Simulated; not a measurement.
**K (Im-3m): what a change of settings does**

```
K
1.0
    -2.67095    2.67095    2.67095
     2.67095   -2.67095    2.67095
     2.67095    2.67095   -2.67095
K
1
Direct
  0.00000 0.00000 0.00000
```

The conventional cell has a = 5.342 Å, b = 5.342 Å, c = 5.342 Å, α = 90.00°, β = 90.00°, γ = 90.00°.

Unless marked otherwise, the numbers come from r²SCAN, all-electron LAPW, scalar-relativistic. k mesh 14×14×14, strains of ±0.003, Fermi-Dirac smearing of 0.100 eV, basis error target 0.5 meV/atom. The cell was relaxed by PAW under this functional, which moved its volume by +7 % from the database entry's.

With these settings the run gives C11 = 4.1, C44 = 2.6 GPa and B_V = 3.5 GPa (relaxed ions).

Task: The run is repeated in the same cell with scf.occupations.width from 0.1 to no value; scf.occupations.method from fermi_dirac to tetrahedron. What moves, and by how much?

Result: C11: -0.95 %; C44: -0.38 %; B_V: +0.09 %.

Caveats: responses of metals move with mesh and smearing.

Of two timed runs behind this, the shorter took 57 s of wall time and the longer 60 s, on one thread of Arm Neoverse V1. Among them: r2SCAN elastic-constant run, 57 s. The hosts were shared, and the program was a development build.
